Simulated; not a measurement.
# SrFeO3 (Pm-3m): relaxation of cell and atoms with BLYP+D3(BJ)

Aim: the relaxation of cell and atoms of SrFeO3 with BLYP+D3(BJ).

Everything below comes from runs of the program. Logs are shortened: lines on timing, memory, paths and dates and some standing lists are left out, and cuts for length are marked.

## 1. Starting point

Symmetry: Pm-3m, No. 221, cubic system. Conventional cell: a = 3.829 Å, b = 3.829 Å, c = 3.829 Å, α = 90.00°, β = 90.00°, γ = 90.00°. Around Sr (site symmetry m-3m) lie 12 O at 2.71 Å. Fe (site symmetry m-3m) is surrounded by 6 O at 1.91 Å. Around O (site symmetry 4/mmm) lie 2 Fe at 1.91 Å.

The cell is a database's computed one.

## 2. Relaxation of cell and atoms, BLYP+D3(BJ), collinear spin, ferromagnetic start

input.yaml

```yaml
crystal:
  lattice:
    - [3.8288137933, 0.0, 0.0]
    - [0.0, 3.8288137933, 0.0]
    - [0.0, 0.0, 3.8288137933]
  atoms:
    - { symbol: Sr, position: [0.0, 0.0, 0.0] }
    - { symbol: Fe, position: [0.5, 0.5, 0.5], spin: 3.0 }
    - { symbol: O, position: [0.5, 0.5, 0.0] }
    - { symbol: O, position: [0.5, 0.0, 0.5] }
    - { symbol: O, position: [0.0, 0.5, 0.5] }
hamiltonian:
  xc: blyp
  pseudopotentials: { kind: paw }
  dispersion: d3bj
magnetization:
  spin_polarized: true
kpoints:
  mp_grid: { grid: [7, 7, 7] }
scf:
  occupations: { method: fermi_dirac, width: 0.05 }
output:
  forces: true
  stress: true
  eigenvalues: true
  write_density: true
  write_potential: true
  elf: true
  volumetric_format: npy
relax:
  f_tol: 0.01
  max_steps: 40
  cell: { stress_tol: 0.05 }
```

Potentials or basis: built-in PAW.

Launch:

```bash
> dft run input.yaml --threads 2 --pin off --max-ram 5632MiB --backend cpu --events-out ev --progress --plain --runs-dir out
```

Output:

```text
Warning: RAYON_NUM_THREADS=2 ignored (pool sized by the plan → 2); use --threads N
Engine: dft, aarch64-unknown-linux-gnu
Pseudopotentials: kind: paw
Pseudopotential: Sr, paw, valence charge 10, recommended cutoff 420 eV (normal), Sr.paw
Pseudopotential: Fe, paw, valence charge 16, recommended cutoff 420 eV (normal), Fe.paw
Pseudopotential: O, paw, valence charge 6, recommended cutoff 420 eV (normal), O.paw
Functional definition: BLYP
  parameter beta = 0.0042
  parameter a = 0.04918
  parameter b = 0.132
  parameter c = 0.2533
  parameter d = 0.349
  exchange = b88_x(beta = beta)
  correlation = lyp_c(a = a, b = b, c = c, d = d)
Crystal: 5 atoms, lattice volume = 56.130 Å³
Basis set: ecut = 420 eV, 1045 PW (Γ), exchange–correlation on 54×54×54 points (8 copies of the dense FFT grid, shifted against one another)
Bands: 29, of which v1, the nominal top of the filled ones, is band 22 counted from 1 (21 counted from 0)
Symmetry: 48 space group operations
Space group: Pm-3m (ITA 221), of the structure as read, at distance tolerance 3.8e-5 Å
Magnetic group: BNS 221.92 (UNI 1594), of the structure as read, at distance tolerance 3.8e-5 Å
k-points: 20 of 343
Non-local potential: Sr, projectors of the file, l = 0: 3, l = 1: 2, l = 2: 2
Non-local potential: Fe, projectors of the file, l = 0: 3, l = 1: 2, l = 2: 3, l = 3: 1
Non-local potential: O, projectors of the file, l = 0: 2, l = 1: 2, l = 2: 1
PAW form: soft (Blöchl's): semilocal exchange-correlation on the pseudo side does not see the compensation charge
PAW frozen core: Sr, regenerated for the run's functional, and the local potential with it (the file was generated under x = pbe(κ = 0.804, μ = 0.2195149727645171), c = pbe(β = 0.06672455060314922))
PAW frozen core: Fe, regenerated for the run's functional, and the local potential with it (the file was generated under x = pbe(κ = 0.804, μ = 0.2195149727645171), c = pbe(β = 0.06672455060314922))
PAW frozen core: O, regenerated for the run's functional, and the local potential with it (the file was generated under x = pbe(κ = 0.804, μ = 0.2195149727645171), c = pbe(β = 0.06672455060314922))
PAW one-centre angular grid: Sr, 110 points (default); XC on 64 Gauss nodes
PAW one-centre angular grid: Fe, 590 points (default); XC on 64 Gauss nodes
PAW one-centre angular grid: O, 110 points (default); XC on 64 Gauss nodes
Initial density: superposition of atomic densities (chi_scale 0.1, normalization cell, long waves kept (reshape's long-wave potential 0.00 eV rms))
Starting moments: Σ|m| = 3 μB on 1 of 5 sites
Initial wavefunctions: pseudopotential atomic-orbital guess
Functional: x = b88, c = lyp
SCF iter   1: F=—  HF=-9758.561958 eV  |F-HF|=—  |Δ(HF+E_count)|=         —  Δρ=4.12e-2 (↑4.12e-2 ↓3.61e-2)  dr2=1.53e0  dr2_m=3.68e-1  M=3.310 μB ∫|m|=3.387 μB  β_m=0.30  ethr=3.10e-3  ⟨swp⟩=7.5  Hψ=5719  notcnv=0
Mixer restart at iter 1: flushing history
preconditioner: auto → Kerker (q_TF=auto, 2.620 Å⁻¹)  [metal: Δε(μ)=0.050 eV  Ē_g=12.772 eV  σ=0.050 eV  W_gap=0.24  n_scr=18 (ndim 8)  ℏωp=28.9 eV  f_vac=0.000  D(μ)=1.98/eV (n_scr^D=18)]
spin=Collinear: Kerker preconditioning applied to the charge; magnetization (m = ρ↑ − ρ↓) channel mixes plain (no charge-response kernel on spin).
SCF iter   2: F=—  HF=-9758.347694 eV  |F-HF|=—  |Δ(HF+E_count)|=   2.14e-1  Δρ=3.10e-2 (↑3.10e-2 ↓2.63e-2)  dr2=1.00e0  dr2_m=1.93e-1  M=3.323 μB ∫|m|=3.402 μB  β_m=0.65  ethr=3.10e-3  ⟨swp⟩=2.0  Hψ=1660  notcnv=0  defer=29
SCF iter   3: F=—  HF=-9758.182307 eV  |F-HF|=—  |Δ(HF+E_count)|=   1.65e-1  Δρ=8.86e-3 (↑8.86e-3 ↓4.82e-3)  dr2=6.32e-2  dr2_m=1.07e-2  M=3.342 μB ∫|m|=3.435 μB  β_m=0.73  ethr=2.28e-3  ⟨swp⟩=3.1  Hψ=2262  notcnv=0  defer=30
SCF iter   4: F=—  HF=-9758.179415 eV  |F-HF|=—  |Δ(HF+E_count)|=         —  Δρ=1.16e-2 (↑4.36e-3 ↓1.16e-2)  dr2=4.65e-2  dr2_m=2.75e-2  M=3.252 μB ∫|m|=3.344 μB  β_m=0.73  ethr=1.44e-4  ⟨swp⟩=2.7  Hψ=2300  notcnv=0  defer=29
Mixer restart at iter 4: flushing history
SCF iter   5: F=—  HF=-9758.190931 eV  |F-HF|=—  |Δ(HF+E_count)|=   1.15e-2  Δρ=5.97e-3 (↑5.97e-3 ↓3.35e-3)  dr2=8.23e-3  dr2_m=8.87e-3  M=3.231 μB ∫|m|=3.322 μB  β_m=0.86  ethr=1.06e-4  ⟨swp⟩=2.7  Hψ=2314  notcnv=0  defer=29
SCF iter   6: F=—  HF=-9758.189010 eV  |F-HF|=—  |Δ(HF+E_count)|=   1.92e-3  Δρ=3.70e-3 (↑1.44e-3 ↓3.70e-3)  dr2=1.20e-2  dr2_m=8.35e-4  M=3.227 μB ∫|m|=3.317 μB  β_m=0.86  ethr=1.87e-5  ⟨swp⟩=2.0  Hψ=2428  notcnv=0  defer=29
SCF iter   7: F=—  HF=-9758.187099 eV  |F-HF|=—  |Δ(HF+E_count)|=   1.91e-3  Δρ=1.00e-3 (↑3.55e-4 ↓1.00e-3)  dr2=5.31e-4  dr2_m=9.29e-5  M=3.222 μB ∫|m|=3.311 μB  β_m=0.93  ethr=1.87e-5  ⟨swp⟩=2.0  Hψ=2208  notcnv=0  defer=31
SCF iter   8: F=—  HF=-9758.187370 eV  |F-HF|=—  |Δ(HF+E_count)|=   2.70e-4  Δρ=3.27e-4 (↑2.30e-4 ↓3.27e-4)  dr2=1.54e-4  dr2_m=1.98e-6  M=3.224 μB ∫|m|=3.313 μB  β_m=0.97  ethr=1.21e-6  ⟨swp⟩=2.3  Hψ=1860  notcnv=0  defer=31
SCF iter   9: F=—  HF=-9758.187376 eV  |F-HF|=—  |Δ(HF+E_count)|=   6.03e-6  Δρ=8.04e-5 (↑7.55e-5 ↓8.04e-5)  dr2=1.08e-5  dr2_m=3.97e-7  M=3.224 μB ∫|m|=3.313 μB  β_m=0.89  ethr=3.51e-7  ⟨swp⟩=2.3  Hψ=1869  notcnv=0  defer=31
SCF iter  10: F=—  HF=-9758.187598 eV  |F-HF|=—  |Δ(HF+E_count)|=   2.22e-4  Δρ=7.95e-5 (↑3.76e-5 ↓7.95e-5)  dr2=4.82e-6  dr2_m=4.96e-7  M=3.223 μB ∫|m|=3.312 μB  β_m=0.94  ethr=2.45e-8  ⟨swp⟩=2.0  Hψ=2040  notcnv=0  defer=31
[... 35 lines left out ...]
SCF iter   1: F=—  HF=-9758.187916 eV  |F-HF|=—  |Δ(HF+E_count)|=         —  Δρ=1.36e-5 (↑1.06e-5 ↓1.36e-5)  dr2=1.00e-7  dr2_m=7.07e-9  M=3.220 μB ∫|m|=3.308 μB  β_m=0.65  ethr=4.04e-6  ⟨swp⟩=3.3  Hψ=8327  notcnv=0
eigensolver tolerance schedule: the retry pair's looser diagonalisation over-reported the residual by 17718.94 of it (diagonalisation noise at an unbounded share of the residual, at the tolerance the schedule requests for it); recorded, not acted on — ethr = c·dr2/N_el stays at c = 1.0e-1
preconditioner: auto → none  [metal: Δε(μ)=0.028 eV  Ē_g=12.996 eV  σ=0.050 eV  W_gap=0.14  n_scr=6 (ndim 8)  ℏωp=28.9 eV  f_vac=0.002  D(μ)=1.47/eV (n_scr^D=6)]
SCF iter   2: F=—  HF=-9758.187923 eV  |F-HF|=—  |Δ(HF+E_count)|=   6.62e-6  Δρ=8.79e-6 (↑8.79e-6 ↓6.88e-6)  dr2=9.37e-8  dr2_m=1.43e-9  M=3.220 μB ∫|m|=3.308 μB  β_m=0.36  ethr=2.28e-10  ⟨swp⟩=3.9  Hψ=3143  notcnv=0
SCF iter   3: F=—  HF=-9758.187923 eV  |F-HF|=—  |Δ(HF+E_count)|=   5.41e-8  Δρ=3.65e-6 (↑3.65e-6 ↓3.40e-6)  dr2=4.55e-9  dr2_m=1.78e-10  M=3.220 μB ∫|m|=3.308 μB  β_m=0.54  ethr=2.13e-10  ⟨swp⟩=2.0  Hψ=1656  notcnv=0
SCF iter   4: F=—  HF=-9758.187923 eV  |F-HF|=—  |Δ(HF+E_count)|=   5.22e-8  Δρ=1.97e-6 (↑1.05e-6 ↓1.97e-6)  dr2=3.49e-9  dr2_m=2.61e-10  M=3.220 μB ∫|m|=3.308 μB  β_m=0.66  ethr=1.03e-11  ⟨swp⟩=2.2  Hψ=1816  notcnv=0
SCF iter   5: F=—  HF=-9758.187923 eV  |F-HF|=—  |Δ(HF+E_count)|=   9.96e-9  Δρ=1.16e-6 (↑1.05e-6 ↓1.16e-6)  dr2=3.38e-10  dr2_m=5.31e-10  M=3.220 μB ∫|m|=3.308 μB  β_m=0.83  ethr=7.94e-12  ⟨swp⟩=2.0  Hψ=2053  notcnv=0
SCF iter   6: F=—  HF=-9758.187923 eV  |F-HF|=—  |Δ(HF+E_count)|=   3.47e-9  Δρ=7.41e-7 (↑7.41e-7 ↓6.98e-7)  dr2=4.38e-10  dr2_m=1.06e-10  M=3.220 μB ∫|m|=3.308 μB  β_m=0.68  ethr=1.00e-12  ⟨swp⟩=3.1  Hψ=2513  notcnv=0
SCF iter   7: F=—  HF=-9758.187923 eV  |F-HF|=—  |Δ(HF+E_count)|=  2.91e-11  Δρ=5.27e-7 (↑5.27e-7 ↓2.82e-7)  dr2=1.36e-10  dr2_m=3.69e-11  M=3.220 μB ∫|m|=3.308 μB  β_m=0.84  ethr=1.00e-12  ⟨swp⟩=2.0  Hψ=2056  notcnv=0
SCF iter   8: F=—  HF=-9758.187923 eV  |F-HF|=—  |Δ(HF+E_count)|=  2.91e-11  Δρ=1.47e-7 (↑1.47e-7 ↓1.05e-7)  dr2=2.00e-11  dr2_m=1.06e-12  M=3.220 μB ∫|m|=3.308 μB  β_m=0.85  ethr=1.00e-12  ⟨swp⟩=1.1  Hψ=1166  notcnv=0
SCF iter   9: F=-9758.187923 eV  HF=-9758.187923 eV  |F-HF|=0.00e0  |Δ(HF+E_count)|=    0.00e0  Δρ=3.37e-8 (↑3.37e-8 ↓3.06e-8)  dr2=4.99e-13  dr2_m=3.09e-13  M=3.220 μB ∫|m|=3.308 μB  ethr=1.00e-12  ⟨swp⟩=5.0  Hψ=5210  notcnv=0
SCF 4 converged in 9 iterations: F = -9758.187923 eV  dr2 = 4.99e-13
relax step   4: F+E_penalty+E_count = -9758.18792320 eV  Δ(F+E_penalty+E_count) = +5.321e-4 eV  max|allowed force component| = 5.406e-29 eV/Å  Δτ_max = 0.0000 Å  P = -0.017 GPa  Ω = 55.990 Å³  stress off target by 1.70e-2 GPa  SCF on the basis re-selected at this cell (its energy is not comparable with the rows above)  (9 SCF iters)
basis re-selected at this cell: Δ(F+E_penalty+E_count) = +5.321e-4 eV, ΔP = -0.019 GPa vs the last step (what re-selecting the basis moved, of the pressure what is left beyond the Pulay correction that the steps carried, after the strain that the cell walked since its last selection, with what the two solves' SCF thresholds leave and, on support functions, any second-order correction that the steps lacked; it is no measure of the basis error at this ecutwfc). This SCF's stress stands 1.70e-2 GPa from its target on what of the cell is left free (relax.cell.stress_tol is 5.00e-2 GPa) and its largest allowed force component is 5.41e-29 eV/Å (relax.f_tol is 1.00e-2 eV/Å): within both
SCF converged after 9 iterations
Magnetization: 3.2200 μB (23.6100 up, 20.3900 down)
Absolute magnetization: 3.3150 μB (∫|ρ↑−ρ↓|, with the PAW one-centre terms)
Spin contamination: 0.0458 ħ² per cell (⟨S²⟩ above its minimum at these occupations)
Per-site moments (μB) at R_I (Å): [(0.009489679829963777, 1.1158694121543655), (2.480583272383182, 0.7890388282529983), (0.14898321470141693, 0.7890388282529983), (0.1489832147014171, 0.7890388282529983), (0.14898321470141798, 0.7890388282529983)]
Free energy (F): -9758.187923 eV
Harris-Foulkes:  -9758.187923 eV  (|F-HF|=0.00e0)
Internal energy: -9758.175669 eV  (E = F + TS)
E sigma→0 (E₀):  -9758.181796 eV
Entropy (-TS):   -0.012254 eV (-2.451 meV/atom)
Fermi energy:    11.415863 eV
--- Per-component energies (eV) ---
  E_band       = -333.462017
  E_kinetic    = 1117.892314
  E_local      = -4353.667695  (includes V_loc(G=0)·N_el)
  E_nonlocal   = 564.911049
  E_hartree    = 1682.361244
  E_xc         = -508.162729
  E_vxc        = -588.753555  (∫ρ·V_xc dr)
  E_paw        = -4563.148565  (= ΣΔE_a)
  E_vpaw       = -438.575382  (= ΣTr[D̂ρ^β])
  E_aug_tail   = 0.008735  (compensation charges beyond the density's cutoff)
  E_ewald      = -3696.068934
  E_disp       = -2.394164  (pairwise vdW)
  E_core_change = 0.093075  (= ΣΔE_core)
  E_smearing   = -0.012254  (= −TS)
  E_closure    = -0.000000  (closes the sum)
  Σ components = -9758.187923   (vs F -9758.187923, Δ=0.00e0)
--- Forces (eV/Å), atoms counted from 1 ---
  atom   1  Sr     0.00000000     0.00000000    -0.00000000
  atom   2  Fe    -0.00000000     0.00000000     0.00000000
  atom   3  O     -0.00000000     0.00000000     0.00000000
  atom   4  O      0.00000000     0.00000000     0.00000000
  atom   5  O      0.00000000    -0.00000000    -0.00000000
  max |Σ_I F_I| component: 7.31e-29 eV/Å
--- Stress (GPa, compression-positive) ---
       -0.017027      -0.000000      -0.000000
       -0.000000      -0.017027      -0.000000
       -0.000000      -0.000000      -0.017027
  P = ⅓ Tr σ = -0.0170 GPa (-0.170 kbar)
--- Band table (eV; the first three rows and the last of 40) ---
  k-point 0 ↑: bands = ["-78.4152", "-44.4819", "-44.4819", "-44.4819", "-21.6739", "-7.3490", "-5.8610", "-5.8610", "-3.6494", "-3.6494", "-3.6494", "6.8761", "6.8761", "6.8761", "7.9336", "7.9336", "7.9336", "9.3620", "9.3620", "9.3620", "9.5214", "9.5214", "10.1419", "10.1419", "10.1419", "16.6318", "16.6318", "17.8129", "19.2468"]
  k-point 1 ↑: bands = ["-78.4152", "-44.4823", "-44.4819", "-44.4819", "-21.6680", "-7.3421", "-5.9377", "-5.8528", "-3.6360", "-3.6360", "-3.5176", "6.4069", "6.8501", "6.8501", "7.7265", "7.7265", "7.9383", "9.0590", "9.1914", "9.4981", "9.4981", "9.5252", "10.1649", "10.1649", "10.8087", "16.9748", "16.9800", "18.2797", "19.2733"]
  k-point 2 ↑: bands = ["-78.4152", "-44.4831", "-44.4818", "-44.4818", "-21.6547", "-7.3560", "-6.0336", "-5.8344", "-3.6056", "-3.6056", "-3.2660", "5.5794", "6.8121", "6.8121", "7.3412", "7.3412", "7.9490", "8.4948", "8.8547", "9.5278", "9.6250", "9.6250", "10.3125", "10.3125", "11.6359", "17.7644", "17.8394", "19.3357", "19.5085"]
  k-point 19 ↓: bands = ["-75.2397", "-41.4162", "-41.4162", "-41.4162", "-21.5880", "-5.9218", "-5.7566", "-5.7566", "-3.8867", "-3.8867", "-3.7761", "4.7479", "6.1519", "6.1519", "6.9881", "7.1020", "7.1020", "10.7763", "10.7763", "10.8705", "12.6164", "12.6338", "12.6338", "15.6112", "15.6112", "18.5035", "18.5557", "18.5557", "20.8978"]
--- Relaxed structure (3 steps of the walk, 3 accepted, 1 SCFs on fresh bases) ---
  F+E_penalty+E_count = -9758.18792320 eV   max|allowed force component| = 5.406e-29 eV/Å   (the final SCF, on the basis selected at the relaxed cell)
  cell:  # Å, volume = 55.9904 Å³
    - [3.825642803650901, 1.4996173264890195e-33, -1.5327192474081753e-33]
    - [1.5236914507938601e-33, 3.825642803650901, -4.012354050806741e-36]
    - [-1.5327192474081753e-33, -4.012354050806741e-36, 3.825642803650901]
  atoms:
    - { symbol: Sr, position: [-1.49854931639463e-35, 1.7814921942149305e-36, 2.5150478036556757e-36] }
    - { symbol: Fe, position: [0.49999999999999994, 0.49999999999999994, 0.49999999999999994] }
    - { symbol: O, position: [0.49999999999999994, 0.49999999999999994, -1.676698535800922e-36] }
    - { symbol: O, position: [0.49999999999999994, -9.745810239626306e-36, 0.49999999999999994] }
    - { symbol: O, position: [2.378816047781165e-35, 0.49999999999999994, 0.49999999999999994] }
```

Wall time 21 s (2 threads of Arm Neoverse N1, shared host); peak memory 0.38 GiB.

What came out:

| Item | Value |
| --- | --- |
| Free energy | -9758.1879 eV |
| Relaxed volume | 11.20 Å³/atom |
| Relaxed cell | a = 3.826 Å, b = 3.826 Å, c = 3.826 Å, α = 90.00°, β = 90.00°, γ = 90.00° |
| Space group after relaxing (to 0.05 Å) | Pm-3m (No. 221) |
| Energy gained by relaxing | 0.1 meV/atom |
| Ionic steps | 4 |
| Pressure after relaxing | 0.0 GPa |
| Band gap on the k mesh | none (metal or under the smearing width) |
| Net moment | 3.22 μB per cell |
| Absolute moment | 3.31 μB per cell |
| Site moments | Sr +0.01; Fe +2.48; O +0.15 μB |

Step by step:
```tsv
step	energy change (eV)	largest force (eV/Å)	volume (Å³)
1	0.0000	0.0000	56.13
2	-0.0006	0.0000	56.03
3	-0.0009	0.0000	55.99
4	-0.0003	0.0000	55.99
```

Final structure:
```yaml
crystal:
  lattice:
    - [3.82564, 0.00000, 0.00000]
    - [0.00000, 3.82564, 0.00000]
    - [0.00000, 0.00000, 3.82564]
  atoms:
    - { symbol: Sr, position: [0.00000, 0.00000, 0.00000] }
    - { symbol: Fe, position: [0.50000, 0.50000, 0.50000] }
    - { symbol: O, position: [0.50000, 0.50000, 0.00000] }
    - { symbol: O, position: [0.50000, 0.00000, 0.50000] }
    - { symbol: O, position: [0.00000, 0.50000, 0.50000] }
```

Caveat: the plane-wave basis is chosen anew once the cell has moved, so the energies of steps on either side of that aren't comparable; the pressure holds a Pulay correction of +0.8 GPa for the finite cutoff; a cell with one magnetic atom can't hold antiferromagnetic order, which such compounds often take; semilocal functionals often make such compounds metallic where correlation or magnetic order opens a gap, which also shifts bond lengths; pairwise dispersion overbinds metals, which lowers pressure and volume; the PAW data sets come from PBE, with cores solved anew for the run's functional, which leaves a small shift of forces and pressure. With open d or f shells a metallic result of BLYP can be an artefact of self-interaction; +U or a hybrid may open a gap.
